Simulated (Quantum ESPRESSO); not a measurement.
Crystal: TiNi.

```xyz
2
Lattice="2.9881 0.0000 0.0000 0.0000 2.9881 0.0000 0.0000 0.0000 2.9881" Properties=species:S:1:pos:R:3 pbc="T T T"
Ni    0.0000    0.0000    0.0000
Ti    1.4940    1.4940    1.4940
```

The cell comes from a database or a generator and needn't be the stable form of this composition.

| Item | Value |
| --- | --- |
| Program | Quantum ESPRESSO 7.5 |
| Task | phonons |
| Functional | PBEsol |
| Potentials or basis | PseudoDojo 0.4.1 SR PBEsol standard |
| Cutoff | 1333 eV |
| Density cutoff | 5333 eV |
| k mesh | 6 × 6 × 6 |
| Occupations | cold, width 0.2 eV |
| Spin | collinear spin, ferromagnetic start |
| Starting moments | [1.0, 1.0] μB |
| Mixing beta | 0.3 |
| Most SCF iterations | 120 |
| SCF threshold | 4e-10 Ry |

The cell and the atoms were relaxed first, to 13.11 Å³/atom (a = 2.971 Å, b = 2.971 Å, c = 2.971 Å, α = 90.00°, β = 90.00°, γ = 90.00°), and the response was taken there.

Q: Where do the zone-centre optical modes lie?

A: T1u at 212 cm⁻¹ (IR).

Optical modes at Γ, degenerate ones joined:
```
cm⁻¹  components  symmetry  active in
 212           3       T1u         IR
```

Caveat: the k mesh is coarse; the mesh is thin for the phonons of a metal.

Cost: the PBEsol phonon run behind this needed 3.7 min of wall time on 4 MPI ranks of AMD EPYC 7R13 (Zen 3). The host was shared with other jobs, which can slow a run.
